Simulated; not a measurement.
# Fe: stiffness from a series of strains

```xyz
2
Lattice="2.4342 0.0000 0.0000 -1.2171 2.1080 0.0000 0.0000 0.0000 3.8419" Properties=species:S:1:pos:R:3 pbc="T T T"
Fe    0.0000    1.4054    0.9605
Fe    1.2171    0.7027    2.8815
```

Atom numbers follow the list: Fe1, Fe2.

Structure from Materials Project entry mp-136 (possibly hypothetical), not relaxed further.

Spin polarisation is left out, and whether a magnetic state lies lower isn't shown here.

These are results of DFT, PBE, all-electron LAPW, scalar-relativistic, not measurements.

The runs use a Γ-centred 17×17×10 k mesh, Fermi–Dirac smearing of 0.08 eV, basis error target 0.25 meV/atom, no spin polarisation.

The strain is applied along the Cartesian axes of the cell as listed (the other components stay zero). Fractional coordinates are held (clamped ions).

σ is the change of stress from the unstrained cell, whose pressure is 10.81 GPa (positive in compression); in σ tension is positive, so slopes are stress–strain coefficients at that pressure. In a metal the k mesh adds noise.

Only quantities that a quadratic follows smoothly over the whole series are listed; rougher ones are left out.

```tsv
εxx = εyy	σzz (GPa)	σxx (GPa)
-0.0300	-12.06	-29.32
-0.0200	-7.73	-18.43
0.0000	0.00	0.00
0.0100	3.42	7.76
0.0200	6.59	14.66
0.0300	9.54	20.78
```

(1) Fit the series and read off the stiffness at zero strain.

(2) One run, at εxx = εyy = -0.0100, is withheld. Predict its row.

Results:

(1) Least-squares fits y = p0 + p1 x + p2 x² to the rows give σzz (GPa): p1 = 359, p2 = -1400; σxx (GPa): p1 = 832, p2 = -4700. So C13 + C23 = 359 GPa and C11 + C12 = 832 GPa, for these axes.

(2) The fits give -3.75, -8.82; the run gave -3.72, -8.69.

Time and hardware: 7 timed runs behind this (inputs of 2 atoms) took 32 to 90 s of wall time each (median 36 s), on one thread of Intel Xeon Platinum 8488C (Sapphire Rapids), where recorded. Some hosts were shared, and the program was a development build.
